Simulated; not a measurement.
# What is wrong with this input? (TiAl2)

Someone meant to compute TiAl2 with PBE, plane waves and PAW and wrote this input.

```yaml
crystal:
  lattice:
    - [1.0475323304, -3.2000391544, 0.0]
    - [1.0475323304, 3.2000391544, 0.0]
    - [0.0, 0.0, 2.1333770755]
  atoms:
    - { symbol: Ti, position: [0.649, 0.351, 0.0] }
    - { symbol: Ti, position: [0.351, 0.649, 0.0] }
    - { symbol: Al, position: [0.0, 0.0, 0.0] }
    - { symbol: Al, position: [0.824, 0.176, 0.5] }
    - { symbol: Al, position: [0.176, 0.824, 0.5] }
    - { symbol: Al, position: [0.5, 0.5, 0.5] }
basis:
  ecutwfc: 420
kpoints:
  mp_grid: { grid: [10, 10, 10] }
hamiltonian:
  xc: pbe
scf:
  occupations: { method: gaussian, width: 0.1 }
  max_iter: 77
output:
  forces: true
  stress: true
  eigenvalues: true
```

Command:

```bash
dft run input.yaml --threads 1 --pin off --max-ram 2560MiB --backend cpu --events-out ev --progress --plain --runs-dir out
```

The program printed (HF is the Harris–Foulkes energy, dr2 the density residual in eV):

```text
Pseudopotential: Ti, paw, valence charge 12, recommended cutoff 420 eV (normal)
Pseudopotential: Al, paw, valence charge 3, recommended cutoff 420 eV (normal)
Crystal: 6 atoms, lattice volume = 14.303 Å³
Basis set: ecut = 420 eV, 279 PW (Γ), exchange–correlation on 48×48×30 points (8 copies of the dense FFT grid, shifted against one another)
Bands: 24, of which v1, the nominal top of the filled ones, is band 18 counted from 1 (17 counted from 0)
Symmetry: 8 space group operations
Space group: Cmmm (ITA 65), of the structure as read, at distance tolerance 2.4e-5 Å
k-points: 186 of 1000
Initial density: superposition of atomic densities, corrected by the library's trained network
SCF iter   1: HF=-6857.906201 eV  Δρ=1.20e0  dr2=1.22e2
SCF iter   2: HF=-6836.911507 eV  Δρ=3.90e-1  dr2=3.12e1
SCF iter   3: HF=-6827.624395 eV  Δρ=1.49e-1  dr2=4.16e0
SCF iter   4: HF=-6826.245162 eV  Δρ=3.42e-2  dr2=1.44e-1
   ...
SCF iter   7: HF=-6826.229578 eV  Δρ=3.76e-4  dr2=4.55e-6
SCF iter   8: HF=-6826.229673 eV  Δρ=6.37e-5  dr2=2.72e-7
SCF iter   9: F=-6826.229674 eV  HF=-6826.229674 eV  Δρ=6.97e-6  dr2=3.94e-9
Error: refused after 9 iterations: one_centre_occupation = 2.78e0 (threshold 2.00e0); read on the Al atom at site 5 (counted from 0), in its partial waves of l = 2. The loop had accepted its state. The figure is how many electrons the atom's PAW partial-wave expansion lays in one spin orbital inside its sphere …
```

Problem. Which fault does the input hold?
A. A Hubbard U on a shell that the atom lacks
B. A cutoff meant in rydberg typed as eV
C. Lattice vectors converted from bohr twice
D. A functional's name that the program doesn't know
E. Cartesian positions typed as fractional ones

Solution. C. Every length is 0.529 of its true value, so the cell is crushed to 15 % of its volume. The cure is the vectors in angstrom.

Fix (which also takes the iteration limit of the reference run):

```diff
 crystal:
   lattice:
-    - [1.0475323304, -3.2000391544, 0.0]
-    - [1.0475323304, 3.2000391544, 0.0]
-    - [0.0, 0.0, 2.1333770755]
+    - [1.97955, -6.0472, 0.0]
+    - [1.97955, 6.0472, 0.0]
+    - [0.0, 0.0, 4.0315]
 scf:
-  max_iter: 77
```

Result of the mended run: a pressure of -0.07 GPa, a largest force of 0.887 eV/Å, no gap.

The mended run took 49 s on 1 thread of Intel(R) Xeon(R) Processor @ 2.50GHz (Skylake/Cascade Lake), with other jobs on the host, peak memory 0.61 GiB.